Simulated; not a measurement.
# Diffusion barrier of Zn in ZnSe, part 2 of 3

How high is the barrier in ZnSe when Zn trades places with a neighbouring Zn vacancy? Supercell of 32 sites with charge -2; relaxed ends, then a climbing-image band.

DFT PBE, scalar-relativistic, plane waves, PAW. Earlier steps stand in the parts before.

## (4) A run with other settings

input.yaml

```yaml
crystal:
  lattice:
    - [0.0, 2.8658805891, 2.8658805891]
    - [2.8658805891, 0.0, 2.8658805891]
    - [2.8658805891, 2.8658805891, 0.0]
  atoms:
    - { symbol: Zn, position: [0.0, 0.0, 0.0] }
    - { symbol: Se, position: [0.25, 0.25, 0.25] }
basis:
  ecutwfc: 420
kpoints:
  mp_grid: { grid: [8, 8, 8] }
hamiltonian:
  xc: scan0x
scf:
  occupations: { method: gaussian, width: 0.02 }
  max_iter: 100
output:
  forces: true
  eigenvalues: true
  stress: true
```

Command:

```bash
$ dft run input.yaml --threads 4 --pin off --max-ram 10240MiB --backend cpu --events-out ev --progress --plain --runs-dir out
```

Log:

```text
Error: YAML parse error: error: line 14 column 7: hamiltonian.xc: unknown variant `scan0x`, expected one of `lda`, `lda-pw`, `pw92`, `pbe`, `pbesol`, `rpbe`, `revpbe`, `blyp`, `pbe0`, `revpbe0`, `b3lyp`, `b3lyp5`, `hse06`, `wpbeh`, `hiss`, `lc_wpbe`, `cam_b3lyp`, `hf`, `r2scan`, `r2scanh`, `r2scan0`, `r2scan50`
  --> <input>:14:7
   |
12 |   mp_grid: { grid: [8, 8, 8] }
13 | hamiltonian:
14 |   xc: scan0x
   |       ^ hamiltonian.xc: unknown variant `scan0x`, expected one of `lda`, `lda-pw`, `pw92`, `pbe`, `pbesol`, `rpbe`, `revpbe`, `blyp`, `pbe0`, `revpbe0`, `b3lyp`, `b3lyp5`, `hse06`, `wpbeh`, `hiss`, `lc_wpbe`, `cam_b3lyp`, `hf`, `r2scan`, `r2scanh`, `r2scan0`, `r2scan50`
15 | scf:
16 |   occupations: { method: gaussian, width: 0.02 }
   |
```

Run time: 0.02 s. Hardware: 4 threads of Arm Neoverse V2, shared host; peak memory 0.021 GiB.

## (5) Why it ended so

Nothing was computed: the input was turned down at the start. The line that matters: «line 14 column 7: hamiltonian.xc: unknown variant `scan0x`, expected one of `lda`, `lda-pw`, `pw92`, `pbe`, `pbesol`, `rpbe`, `revpbe`, `blyp`, ...»

In the input, hamiltonian.xc is scan0x. The method's name matches nothing in the program's list.

What to do: set hamiltonian.xc to pbe. Any name on the list would pass the check; a listed functional of a like name need not be the same functional.

## (6) Relaxing the first end

The supercell's rows are 1 1 -3; -3 1 1; 1 1 1 in vectors of the relaxed cell. Atom 1 is the Zn that will move.

input.yaml

```yaml
crystal:
  lattice:
    - [-5.7317611782, -5.7317611782, 5.7317611782]
    - [5.7317611782, -5.7317611782, -5.7317611782]
    - [5.7317611782, 5.7317611782, 5.7317611782]
  atoms:
    - { symbol: Zn, position: [0.25, 0.5, 0.25] }
    - { symbol: Zn, position: [0.5, 0.25, 0.25] }
    - { symbol: Zn, position: [0.25, 0.25, 0.5] }
    - { symbol: Zn, position: [0.0, 0.25, 0.75] }
    - { symbol: Zn, position: [0.75, 0.5, 0.75] }
    - { symbol: Zn, position: [0.5, 0.5, 0.0] }
    - { symbol: Zn, position: [1.0, 0.75, 0.25] }
    - { symbol: Zn, position: [0.75, 0.0, 0.25] }
    - { symbol: Zn, position: [0.5, 0.0, 0.5] }
    - { symbol: Zn, position: [0.25, 0.0, 0.75] }
    - { symbol: Zn, position: [0.0, 0.0, 0.0] }
    - { symbol: Zn, position: [0.75, 0.25, 0.0] }
    - { symbol: Zn, position: [0.75, 0.75, 0.5] }
    - { symbol: Zn, position: [0.5, 0.75, 0.75] }
    - { symbol: Zn, position: [0.25, 0.75, 0.0] }
    - { symbol: Se, position: [0.25, 0.75, 0.25] }
    - { symbol: Se, position: [0.0, 0.75, 0.5] }
    - { symbol: Se, position: [0.5, 0.5, 0.25] }
    - { symbol: Se, position: [0.25, 0.5, 0.5] }
    - { symbol: Se, position: [0.0, 0.5, 0.75] }
    - { symbol: Se, position: [0.75, 0.75, 0.75] }
    - { symbol: Se, position: [0.5, 0.75, 0.0] }
    - { symbol: Se, position: [0.0, 0.0, 0.25] }
    - { symbol: Se, position: [0.75, 0.25, 0.25] }
    - { symbol: Se, position: [0.5, 0.25, 0.5] }
    - { symbol: Se, position: [0.25, 0.25, 0.75] }
    - { symbol: Se, position: [0.0, 0.25, 0.0] }
    - { symbol: Se, position: [0.75, 0.5, 0.0] }
    - { symbol: Se, position: [0.75, 0.0, 0.5] }
    - { symbol: Se, position: [0.5, 0.0, 0.75] }
    - { symbol: Se, position: [0.25, 0.0, 0.0] }
total_charge: -2
basis:
  ecutwfc: 420
  xc_grid: 2
kpoints:
  mp_grid: { grid: [2, 2, 2], shift: [0.5, 0.5, 0.5] }
hamiltonian:
  xc: pbe
scf:
  occupations: { method: gaussian, width: 0.02 }
output:
  forces: true
  stress: false
  eigenvalues: true
  write_density: true
  write_potential: true
  elf: true
  volumetric_format: npy
relax:
  adjacent_minimum: "off"
  f_tol: 0.02
  max_steps: 60
```

Command:

```bash
$ dft run input.yaml --threads 4 --pin off --max-ram 10240MiB --backend cpu --events-out ev --progress --plain --runs-dir out
```

Log, shortened:

```text
Warning: RAYON_NUM_THREADS=4 ignored (pool sized by the plan → 4); use --threads N
[...]
[... 4 set-up lines as earlier in the session ...]
[...]
Crystal: 31 atoms, lattice volume = 753.224 Å³
[...]
Fermi energy:    7.273568 eV
[...]
--- Forces (eV/Å), atoms counted from 1 ---
  atom   1  Zn    -0.00874867    -0.00874867     0.00525000
  atom   2  Zn    -0.00525000     0.00874867    -0.00874867
  atom   3  Zn    -0.00874867    -0.00525000     0.00874867
  atom   4  Zn     0.00525000     0.00874867     0.00874867
  atom   5  Zn     0.00874867     0.00874867     0.00525000
  atom   6  Zn     0.00000000     0.00000000    -0.00000000
  atom   7  Zn     0.00525000    -0.00874867    -0.00874867
  atom   8  Zn    -0.00874867     0.00874867    -0.00525000
[...]
```

## (7) The log goes on: Zn on a Zn site beside a Zn vacancy, charge -2, atoms relaxed

Output, continued:

```text
--- Band table (eV) ---
  k-point 0: bands = ["-40.8200", "-40.8200", "-40.8200", "-40.8199", "-40.8199", "-40.8199", "-40.8198", "-40.8198", "-40.8198", "-40.8198", "-40.8198", "-40.8198", "-40.8181", "-40.8181", "-40.8181", "-40.8180", "-40.8180", "-40.8180", "-40.8180", "-40.8180", "-40.8180", "-40.8179", "-40.8179", "-40.8179", "-40.8160", "-40.8160", "-40.8160", "-40.8159", "-40.8159", "-40.8159", "-40.8159", "-40.8159", "-40.8158", "-40.8158", "-40.8158", "-40.8158", "-40.8141", "-40.8141", "-40.8141", "-40.8141", "-40.8141", "-40.8141", "-40.8141", "-40.8141", "-40.8141", "-40.8141", "-40.8141", "-40.8141", "-40.8119", "-40.8119", "-40.8119", "-40.8119", "-40.8119", "-40.8119", "-40.8119", "-40.8119", "-40.8119", "-40.8118", "-40.8118", "-40.8118", "-40.3226", "-40.3226", "-40.3226", "-40.3226", "-40.3226", "-40.3226", "-40.3226", "-40.3226", "-40.2623", "-40.2623", "-40.2622", "-40.2622", "-40.2622", "-40.2621", "-40.2621", "-40.2621", "-40.2420", "-40.2418", "-40.2418", "-40.2418", "-6.6898", "-6.6898", "-6.6898", "-6.5292", "-6.2146", "-6.2146", "-6.2146", "-6.2141", "-6.2141", "-6.2076", "-6.2076", "-6.2076", "-5.8534", "-5.7597", "-5.7597", "-5.7597", "-0.4379", "-0.4379", "-0.4379", "-0.4293", "-0.4270", "-0.4270", "-0.4270", "-0.4213", "-0.4213", "-0.3777", "-0.3777", "-0.3777", "-0.3762", "-0.3762", "-0.3762", "-0.3538", "-0.3538", "-0.3538", "-0.3375", "-0.3375", "-0.3375", "-0.3313", "-0.3313", "-0.3248", "-0.3248", "-0.3248", "-0.3241", "-0.2913", "-0.2913", "-0.2665", "-0.2665", "-0.2665", "-0.2646", "-0.2198", "-0.2198", "-0.2198", "-0.2168", "-0.2168", "-0.2168", "-0.1966", "-0.1966", "-0.1966", "-0.1759", "-0.1706", "-0.1706", "-0.1460", "-0.1460", "-0.1460", "-0.1375", "-0.1375", "-0.1375", "-0.1016", "-0.1016", "-0.1016", "-0.0914", "-0.0914", "-0.0856", "-0.0856", "-0.0856", "-0.0783", "-0.0750", "-0.0750", "-0.0750", "-0.0116", "-0.0116", "-0.0116", "0.0006", "0.0006", "0.0143", "0.0143", "0.0143", "0.0244", "0.0244", "0.0244", "0.0694", "1.5132", "1.5132", "1.5132", "1.5733", "1.5733", "1.5859", "1.5859", "1.5859", "1.6099", "1.6099", "1.6099", "2.4676", "3.0406", "3.0406", "3.0406", "3.4513", "3.6718", "3.6718", "3.6718", "3.6768", "3.6768", "3.7131", "3.7131", "3.7131", "3.8447", "3.8447", "3.8447", "4.4610", "4.4610", "4.4610", "4.4922", "4.4922", "4.5199", "4.5535", "4.5872", "4.5872", "4.5872", "4.9488", "4.9488", "4.9488", "5.5522", "5.5522", "5.5522", "5.5592", "5.5592", "5.9089", "5.9089", "5.9089", "8.6658", "8.6658", "8.6658", "8.9662", "9.6202", "9.6202", "9.6971", "9.6971", "9.6971", "9.6977", "9.6977", "9.6977", "9.8792", "9.8792", "9.8792", "10.5019", "11.3679", "11.3679", "11.3679", "11.4605", "11.4605", "11.4605", "11.5089", "11.5089", "11.6273", "11.6273", "11.6273", "12.3382", "12.3382", "12.3960", "12.4093", "12.4093", "12.4093", "12.4627", "12.4627", "12.4627", "12.8357", "12.8357", "12.8357", "13.3801", "13.3801", "13.3801", "13.3915", "13.4895"]
[... 1 line left out ...]
--- Relaxed structure (4 steps of the walk, 4 accepted, 0 SCFs on fresh bases) ---
  F+E_penalty+E_count = -137298.42008880 eV   max|allowed force component| = 8.749e-3 eV/Å
  atoms:
    - { symbol: Zn, position: [0.25373612335726436, 0.5, 0.2612707743524833] }
    - { symbol: Zn, position: [0.507534650995219, 0.24626387664273566, 0.24626387664273566] }
    - { symbol: Zn, position: [0.25373612335726436, 0.2612707743524833, 0.5] }
    - { symbol: Zn, position: [0.0, 0.2612707743524832, 0.7537361233572644] }
    - { symbol: Zn, position: [0.7612707743524834, 0.5, 0.7537361233572644] }
    - { symbol: Zn, position: [0.5, 0.5, 1.464440511370313e-20] }
    - { symbol: Zn, position: [0.9999999999999998, 0.7537361233572643, 0.2612707743524833] }
    - { symbol: Zn, position: [0.7462638766427356, 0.007534650995218939, 0.24626387664273564] }
    - { symbol: Zn, position: [0.5, 1.2569781055928242e-19, 0.5] }
    - { symbol: Zn, position: [0.2387292256475167, -0.007534650995218939, 0.7387292256475168] }
    - { symbol: Zn, position: [2.916677351812473e-19, 1.2569781055928194e-19, 1.4644405113702684e-20] }
    - { symbol: Zn, position: [0.7462638766427356, 0.24626387664273564, 0.007534650995218939] }
    - { symbol: Zn, position: [0.7612707743524834, 0.7537361233572644, 0.5] }
    - { symbol: Zn, position: [0.492465349004781, 0.7387292256475168, 0.7387292256475169] }
    - { symbol: Zn, position: [0.2387292256475167, 0.7387292256475168, -0.007534650995218939] }
    - { symbol: Se, position: [0.24901388638849137, 0.7490138863884914, 0.2510033944323941] }
    - { symbol: Se, position: [0.0, 0.7383499327950198, 0.5] }
    - { symbol: Se, position: [0.5019895080439029, 0.5, 0.2509861136115087] }
    - { symbol: Se, position: [0.23834993279501987, 0.5, 0.5] }
    - { symbol: Se, position: [0.0, 0.5, 0.7383499327950198] }
    - { symbol: Se, position: [0.7510033944323942, 0.7490138863884914, 0.7490138863884914] }
    - { symbol: Se, position: [0.49801049195609715, 0.7489966055676058, -0.001989508043902813] }
    - { symbol: Se, position: [0.0, 0.001989508043902799, 0.2509861136115087] }
    - { symbol: Se, position: [0.7616500672049802, 0.26165006720498013, 0.26165006720498013] }
    - { symbol: Se, position: [0.5019895080439029, 0.2509861136115087, 0.5] }
    - { symbol: Se, position: [0.24901388638849137, 0.2510033944323941, 0.7490138863884914] }
    - { symbol: Se, position: [0.0, 0.2509861136115087, 0.001989508043902799] }
    - { symbol: Se, position: [0.7509861136115087, 0.49999999999999994, 0.001989508043902813] }
    - { symbol: Se, position: [0.7509861136115087, 0.001989508043902813, 0.49999999999999994] }
    - { symbol: Se, position: [0.49801049195609715, -0.001989508043902813, 0.7489966055676058] }
    - { symbol: Se, position: [0.2489966055676059, -0.001989508043902799, -0.001989508043902799] }
```

Wall time 79 s (4 threads of Arm Neoverse V2, shared host); peak memory 2.1 GiB.

The steps of the relaxation:

```tsv
step	energy from step 1 (eV/cell)	largest force component (eV/Å)
1	0.0000	0.3871
2	-0.2956	0.1611
3	-0.3246	0.0255
4	-0.3265	0.0087
```

Step 1 is the start.

The largest move, 0.12 Å, is shared by several atoms, Se20 among them.

For the maps the cell is shifted so that the defect's site lies at its middle.

Density in a lattice plane of the grid's cell (edges 9.93 and 9.93 Å, at 0.479 of the third edge), which holds Zn and Se.

Ten even steps from ' ' (-0.01 e/Å³) to '@' (37.99 e/Å³):
```
==        ::--                                ::
                                                
                                                
                                                
          ..**::      ::@@--                    
          ..--        ..::                      
                                                
                                                
                                                
                      ::@@..      ::%%::        
                      ....        ::--          
                                                
                                                
                                                
%%..                              ::##..      ::
--                                ::::        --
                                                
                                                
                                                
##..      ::%%::                              ..
```
Columns run along the first of these edges and rows up along the second, over one cell in 24 and 20 even steps from the bottom left corner. Atoms in the plane (fractional): Zn at (0.50, 0.50), Zn at (0.26, 0.74), Zn at (0.99, 0.98), Zn at (0.74, 0.23), Se at (0.75, 0.49), Se at (0.50, 0.74), Se at (0.25, 0.99), Se at (1.00, 0.24).

ELF in the same plane.

Ten even steps from '0' (0.00) to '9' (0.82):
```
012895488510000000001210
224899996201355410001221
112677532247899830001122
000222112389889840000010
000120001696159830000000
001120002895488510000000
001122224789986201344210
001111113576322247888620
000000001221012489889730
000000001220002795159720
000000001210013995588510
344210001122224899996101
888620001111113676432147
889730000000001222112489
269720000000001220002796
488510000000001210013995
996201344210001221224899
522137888620001121113687
112389889830000000001222
002696159720000000000120
```
Columns run along the first of these edges and rows up along the second, over one cell in 24 and 20 even steps from the bottom left corner. Atoms in the plane (fractional): Zn at (0.50, 0.50), Zn at (0.26, 0.74), Zn at (0.99, 0.98), Zn at (0.74, 0.23), Se at (0.75, 0.49), Se at (0.50, 0.74), Se at (0.25, 0.99), Se at (1.00, 0.24).

Both are smooth fields of the valence electrons: close to the nuclei they are not physical.

Outside the cores ELF peaks at 0.88 beside Se, off the lines to its neighbours, 1.0 Å from Se; 0.83 on the Se–Zn line, 0.9 Å from Se; 0.83 in the shell around Se, 0.8 Å from Se.

## (8) The cell after the jump, relaxed

Zn now sits on the site that was empty.

Edit input.yaml of step 6 so:

```diff
@@ -6,3 +6,3 @@
   atoms:
-    - { symbol: Zn, position: [0.25, 0.5, 0.25] }
+    - { symbol: Zn, position: [0.0, 0.5, 0.5] }
     - { symbol: Zn, position: [0.5, 0.25, 0.25] }
```

Command:

```bash
$ dft run input.yaml --threads 4 --pin off --max-ram 10240MiB --backend cpu --events-out ev --progress --plain --runs-dir out
```

Log, shortened:

```text
Warning: RAYON_NUM_THREADS=4 ignored (pool sized by the plan → 4); use --threads N
[...]
[... 4 set-up lines as earlier in the session ...]
[...]
Crystal: 31 atoms, lattice volume = 753.224 Å³
[...]
Fermi energy:    7.273584 eV
[...]
--- Forces (eV/Å), atoms counted from 1 ---
  atom   1  Zn     0.00875328     0.00875328     0.00526891
  atom   2  Zn    -0.00875328    -0.00526891     0.00875328
  atom   3  Zn     0.00526891     0.00875328     0.00875328
  atom   4  Zn    -0.00875328     0.00526891    -0.00875328
  atom   5  Zn    -0.00000000    -0.00000000     0.00000000
  atom   6  Zn    -0.00875328    -0.00875328     0.00526891
  atom   7  Zn     0.00875328    -0.00526891    -0.00875328
  atom   8  Zn    -0.00000000    -0.00000000     0.00000000
[...]
--- Band table (eV) ---
```

## (9) The log goes on: Zn after trading places with the vacancy, charge -2, atoms relaxed

Output, continued, shortened:

```text
[...]
--- Relaxed structure (4 steps of the walk, 4 accepted, 0 SCFs on fresh bases) ---
  F+E_penalty+E_count = -137298.42008876 eV   max|allowed force component| = 8.753e-3 eV/Å
  atoms:
    - { symbol: Zn, position: [0.011270772416051063, 0.5, 0.503736123504933] }
    - { symbol: Zn, position: [0.503736123504933, 0.2612707724160511, 0.25] }
    - { symbol: Zn, position: [0.25, 0.26127077241605107, 0.503736123504933] }
[...]
    - { symbol: Se, position: [0.011650065759485406, 0.2616500657594854, 0.011650065759485406] }
    - { symbol: Se, position: [0.7519895084416669, 0.4999999999999999, 0.0009861131155057268] }
    - { symbol: Se, position: [0.7480104915583331, -0.001989508441666968, 0.4989966046738388] }
    - { symbol: Se, position: [0.4989966046738388, -0.001989508441666968, 0.7480104915583331] }
    - { symbol: Se, position: [0.25, 0.001989508441666954, 0.0009861131155057268] }
```

Run time: 76 s. Hardware: 4 threads of Arm Neoverse V2, shared host; peak memory 2.1 GiB.

Relaxation path:

```tsv
step	energy from step 1 (eV/cell)	largest force component (eV/Å)
1	0.0000	0.3871
2	-0.2956	0.1611
3	-0.3246	0.0255
4	-0.3265	0.0088
```

Step 1 is the start.

The largest move, 0.12 Å, is shared by several atoms, Se16 among them.

The maps below use the cell's axes, with the origin moved to put the defect at the centre.

Density in a lattice plane of the grid's cell (edges 9.93 and 9.93 Å, at 0.481 of the third edge), which holds Zn and Se.

Ten even steps from '0' (0.00 e/Å³) to '9' (40.69 e/Å³):
```
100000100000000000000000
000000000000000000000000
000000000000000000000000
000000210000110000000000
000002810002920000000000
000000000001100000000000
000000000000000000000000
000000000000000000000000
000000000000100000110000
000000000002910003920000
000000000001100001100000
000000000000000000000000
000000000000000000000000
110000000000000000000000
920000000000000002820002
100000000000000001100001
000000000000000000000000
000000000000000000000000
010000210000000000000000
940002830000000000000000
```
Columns run along the first of these edges and rows up along the second, over one cell in 24 and 20 even steps from the bottom left corner. Atoms in the plane (fractional): Zn at (0.50, 0.50), Zn at (0.25, 0.76), Zn at (0.75, 0.25), Zn at (0.01, 1.00), Se at (0.75, 0.50), Se at (0.50, 0.75), Se at (0.00, 0.25), Se at (0.26, 0.01).

ELF in the same plane.

Ten even steps from ' ' (0.00) to '@' (0.82):
```
  ..::##@@####@@%%++..      ..          ....::  
::::--##%%@@@@##==::..::++****==::      ......::
....::==++==::::::::++%%%%@@@@##--        ......
      ::::..    ..==@@@@**##@@%%==              
    ..::::      ::##@@++..++@@##::              
    ....::    ::--%%@@####@@%%++                
    ......::::::==##@@@@@@%%++....::++****==::  
      ........  ..==++==::::..::++%%%%@@@@##--  
                  ..::..    ::==@@@@**##@@%%==  
                ..::::      ::##@@++..++@@##::  
    ..          ..::..    ..--%%@@####@@%%++    
++****==::      ..::::::::::==%%@@@@@@%%++..  ::
%%@@@@##--        ..........::==**++--::::::++%%
**##@@%%==                    ..::..    ::==@@@@
..++@@##--                    ..::      ::**@@**
##@@%%++        ....        ..::::    ..::%%@@##
@@%%++::..::++####**::      ..::::::::::--##@@@@
::::::::++%%@@@@@@%%++        ............==**++
    ..--%%%%****@@@@++                    ..::::
    ..++@@**..==@@##--                    ..::  
```
Columns run along the first of these edges and rows up along the second, over one cell in 24 and 20 even steps from the bottom left corner. Atoms in the plane (fractional): Zn at (0.50, 0.50), Zn at (0.25, 0.76), Zn at (0.75, 0.25), Zn at (0.01, 1.00), Se at (0.75, 0.50), Se at (0.50, 0.75), Se at (0.00, 0.25), Se at (0.26, 0.01).

Both are smooth fields of the valence electrons: close to the nuclei they are not physical.

Maxima of ELF outside the ion cores: 0.88 beside Se, off the lines to its neighbours, 0.9 Å from Se; 0.83 in the shell around Se, 0.9 Å from Se; 0.83 on the Se–Zn line, 0.9 Å from Se.

(Continued in part 3 of 3.)
